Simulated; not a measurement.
PbO (Litharge):

```
CELL_PARAMETERS angstrom
3.99000 0.00000 0.00000
0.00000 3.99000 0.00000
0.00000 0.00000 5.01000
ATOMIC_POSITIONS crystal
Pb 0.50000 0.00000 0.76000
Pb 0.00000 0.50000 0.24000
O 0.50000 0.50000 0.00000
O 0.00000 0.00000 0.00000
```

Base run:

```yaml
Program: an electronic-structure code
Functional: HSE06 form with a typed share of exact exchange
Potentials_or_basis: built-in PAW
Cutoff: "420 eV (not typed: the program's choice for these potentials)"
k_mesh: 4 × 4 × 3
Occupations: fermi-dirac, width 0.05 eV
Spin: no spin polarisation
```

Its results: band gap on the k mesh 2.09 eV, indirect (least direct gap 3.66 eV); pressure -2.3 GPa; largest force 0.885 eV/Å.

Question: After a change of settings the same cell gave: band gap on the k mesh 1.40 eV, indirect (least direct gap 2.53 eV); pressure 1.4 GPa; largest force 0.274 eV/Å. Which change was it?
A. share of exact exchange from 0.35 to 0.5
B. functional from HSE06 form with a typed share of exact exchange to HSE06; share of exact exchange from 0.35 to 0.25
C. share of exact exchange from 0.35 to 0
D. share of exact exchange from 0.35 to 0.1

Answer: D.

Caveats: odd divisions of the mesh miss points on the zone boundary, where band edges often lie, so the gap on the mesh can be too wide; spin-orbit coupling is left out, which as a rule narrows the gap of such compounds by several tenths of an eV; the PAW data sets come from PBE, with cores solved anew for the run's functional, which leaves a small shift of forces and pressure; the thresholds are loose for stress.

Cost: 6 timed runs behind this (inputs of 4 atoms) took 1.9 to 41 s of wall time each (median 33 s), on 2 threads of Arm Neoverse N1. For example: HSE06 single point, 35 s. Launch command: `dft run input.yaml --threads 2 --pin off --max-ram 5632MiB --backend cpu --events-out ev --progress --plain --runs-dir out`. The hosts were shared, so the times are rough. The program was a development build.
